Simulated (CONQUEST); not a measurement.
Runs of CONQUEST 1.3 on InP. It takes space group F-43m (No. 216, cubic). The conventional cell has a = 5.861 Å, b = 5.861 Å, c = 5.861 Å, α = 90.00°, β = 90.00°, γ = 90.00°. Around In (site symmetry -43m) lie 4 P at 2.54 Å. P (site symmetry -43m) is surrounded by 4 In at 2.54 Å. 

```tsv
task	potentials or basis	cell	gap on the mesh (eV)	pressure (GPa)	largest force (eV/Å)
single point	PseudoDojo NC PBE, DZP, multi-site functions of range 6.5 bohr, grid cutoff 120 Ha	atoms moved at random, drawn with an rms of 0.05 Å	0.64	6.1	1.11
single point	PseudoDojo NC PBE, DZP, multi-site functions of range 3 bohr, grid cutoff 120 Ha	atoms moved at random, drawn with an rms of 0.05 Å	0.39	5.5	1.61
single point	PseudoDojo NC PBE, DZP, multi-site functions of range 5 bohr, grid cutoff 120 Ha	atoms moved at random, drawn with an rms of 0.05 Å	0.64	6.1	1.11
single point	PseudoDojo NC PBE, DZP, multi-site functions of range 12 bohr, grid cutoff 120 Ha	atoms moved at random, drawn with an rms of 0.05 Å	0.56	4.4	1.10
single point	PseudoDojo NC PBE, DZP, grid cutoff 120 Ha	as given	0.75	(a)	-
single point	PseudoDojo NC PBE, DZP, grid cutoff 120 Ha	atoms moved at random, drawn with an rms of 0.05 Å	0.55	4.2	1.10
single point	PseudoDojo NC PBE, DZP, multi-site functions of range 8 bohr, grid cutoff 120 Ha	atoms moved at random, drawn with an rms of 0.05 Å	0.55	4.4	1.10
```

Alike in all rows: level PBE; no spin polarisation; k mesh 7 × 7 × 5; smearing fermi-dirac 0.05 eV.

Problem. Fill in the values left out.

Solution. (a) 3.9.

Caveats: spin-orbit coupling is left out, which moves the levels of the heavy elements; the basis of atomic orbitals isn't converged, which shifts pressures, moduli and gaps; multi-site functions contract the basis, which raises the energy a little and makes forces and stress less exact (some runs); an odd mesh through Γ misses points on the zone boundary, where band edges often lie (some runs); the box holds several primitive cells, so bands are folded and the points are those of the box's own zone (some runs).

A k mesh can miss the band edges, and the runs leave out spin-orbit coupling on In.

Time and hardware: 7 timed runs behind this (PBE single point) took 44 s to 1.7 min of wall time each (median 54 s), on one thread of AMD EPYC 9R14 (Zen 4). Launch command: `Conquest`. The hosts were shared with other jobs, which can slow a run.
